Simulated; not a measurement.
# YAl3 under changes of volume

One of the cells (19.057 Å³/atom); the others are scaled copies at fixed shape and fractional positions:

```
Y Al
1.0
     4.24003    0.00000    0.00000
     0.00000    4.24003    0.00000
     0.00000    0.00000    4.24003
Y Al
1 3
Direct
  0.00000 0.00000 0.00000
  0.50000 0.00000 0.50000
  0.50000 0.50000 0.00000
  0.00000 0.50000 0.50000
```

The cell comes from a database or a generator and needn't be the stable form of this composition.

| Quantity | Value |
| --- | --- |
| Program | unnamed code |
| Functional | PBE |
| Potentials or basis | built-in PAW |
| Cutoff | 420 eV (not typed: the program's choice for these potentials) |
| k mesh | 6 × 6 × 6 |
| Occupations | fermi-dirac, width 0.05 eV |
| Spin | no spin polarisation |

```tsv
volume (Å³/atom)	energy over the lowest point (meV/atom)	pressure (GPa)
17.913	26.79	6.6
18.294	?	?
18.676	5.25	2.7
19.057	0.91	1.1
19.438	0.00	-0.3
19.819	2.27	-1.6
20.200	7.46	-2.8
```

Task: What does the run at 18.294 Å³/atom give?

Result: Energy over the lowest point 13.65 meV/atom; pressure 4.6 GPa.

Worked out: A Birch-Murnaghan fit of order 3 (a polynomial in V^(-2/3)) to the other rows has its minimum at 19.34 Å³/atom with B0 = V·E''(V) = 70 GPa and B' = 5.0. It gives 13.78 meV/atom at 18.294 Å³/atom, against the run's 13.65, and -dE/dV = 4.5 GPa, against 4.6.

Energies are extrapolated to zero smearing.

Run times: 7 timed runs behind this (PBE single point; inputs of 4 atoms) took 0.88 to 1.1 s of wall time each (median 1.1 s), on 2 threads of Arm Neoverse V1. Launch command: `dft run input.yaml --threads 2 --pin off --max-ram 5120MiB --backend cpu --events-out ev --progress --plain --runs-dir out`. The hosts were shared, and the program was a development build.
